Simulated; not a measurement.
Crystal: TiSi.

```
CELL_PARAMETERS angstrom
3.79895 0.00000 0.00000
0.00000 1.80670 2.13948
0.00000 -1.80670 2.13948
ATOMIC_POSITIONS crystal
Ti 0.00000 0.04484 0.04484
Si 0.50000 0.55666 0.55666
```

The cell comes from a database or a generator and needn't be the stable form of this composition.

Base run:

- Program: an electronic-structure code
- Functional: PBEsol
- Potentials or basis: built-in PAW
- Cutoff: 420 eV (not typed: the program's choice for these potentials)
- k mesh: 7 × 10 × 10
- Occupations: fermi-dirac, width 0.05 eV
- Spin: no spin polarisation
- Hubbard terms: Ti d U = 5 eV

Its results: band gap on the k mesh none (metal or under the smearing width); pressure 4.9 GPa; largest force 0.075 eV/Å.

The run is repeated on the same cell with these changes: hubbard terms from Ti d U = 5 eV to Ti d U = 2 eV. What comes out?

Band gap on the k mesh none (metal or under the smearing width); pressure -1.8 GPa; largest force 0.048 eV/Å.

Caveats: U without spin polarisation on a metal has little footing; the PAW data sets come from PBE, with cores solved anew for the run's functional, which leaves a small shift of forces and pressure; the U is typed as a test and isn't derived for this compound.

Time and hardware: of two timed runs behind this (PBEsol+U single point; inputs of 2 atoms), the shorter took 4.8 s of wall time and the longer 5.4 s, on 2 threads of Arm Neoverse V1. Launch command: `dft run input.yaml --threads 2 --pin off --max-ram 5632MiB --backend cpu --events-out ev --progress --plain --runs-dir out`. The hosts were shared with other jobs. The program was a development build.
